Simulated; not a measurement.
Level of theory: DFT PBE, scalar-relativistic, plane waves, PAW. Cutoff 420 eV, Γ-centred meshes of about 0.25 Å⁻¹ or finer for metals and 0.3 Å⁻¹ for insulators (2π included), Gaussian smearing. No spin polarisation. Cell and atoms relax within the symmetry of the start, first on a coarse mesh.

One candidate of a structure search for ScAg was built on the sites of a database cell of VP (P6_3/mmc), with a guessed size:

```
Sc Ag
1.0
     3.33643    0.00000    0.00000
    -1.66822    2.88944    0.00000
     0.00000    0.00000    6.52598
Sc Ag
2 2
Direct
  0.00000 0.00000 0.00000
  0.00000 0.00000 0.50000
  0.33333 0.66667 0.25000
  0.66667 0.33333 0.75000
```

Question: What does it relax into?

Answer: It goes from P6_3/mmc at 15.7 Å³/atom to P6_3/mmc at 21.3 Å³/atom. Conventional cell: a = 3.315 Å, c = 8.959 Å. Sc has 6 Ag at 2.95 Å and 6 Sc at 3.32 Å; Ag has 6 Sc at 2.95 Å and 6 Ag at 3.32 Å.

```
Sc Ag
1.0
     3.31519    0.00000    0.00000
    -1.65760    2.87104    0.00000
     0.00000    0.00000    8.95862
Sc Ag
2 2
Direct
  0.00000 0.00000 0.00000
  0.00000 0.00000 0.50000
  0.33333 0.66667 0.25000
  0.66667 0.33333 0.75000
```

Question: How far does this end lie above the lowest ScAg cell of the search, and what is that cell?

Answer: It lies 207 meV/atom above the lowest cell, into which a cell as deposited in COD also relaxes. That cell is of the caesium chloride type. Space group Pm-3m (No. 221), cubic, a = 3.438 Å. Sc has 8 Ag at 2.98 Å and 6 Sc at 3.44 Å; Ag is surrounded by 8 Sc at 2.98 Å and 6 Ag at 3.44 Å. Counting all near atoms (those within 1.25 times the shortest distance at each site; a plus sign parts nearer from farther groups), the guess's end has Sc 6+6, Ag 6+6 and the lowest cell has Sc 8+6, Ag 8+6. The lowest cell has 20.3 Å³/atom and no gap on its mesh; the guess's end has none either.

Trial moments fell under 0.15 μB along the way in P6_3/mmc; another start might hold them. The guess's end is held by its symmetry and can be a saddle point. Forms with larger cells weren't tried and may lie lower. Some structure types and database cells were kept out of the candidates from the start, so a known form may be missing.

Wall time of the runs, where recorded: PBE single point (4 atoms), 5.7 s; PBE cell relaxation (5 runs, 2 to 4 atoms), 13 to 33 s each. They ran on one thread of Intel Xeon Platinum 8488C (Sapphire Rapids). Launch command: `dft run input.yaml --threads 1 --pin off --max-ram 2560MiB --backend cpu --events-out ev --progress --plain --runs-dir out`. This isn't a like-for-like benchmark. The hosts were shared, and the program was a development build.
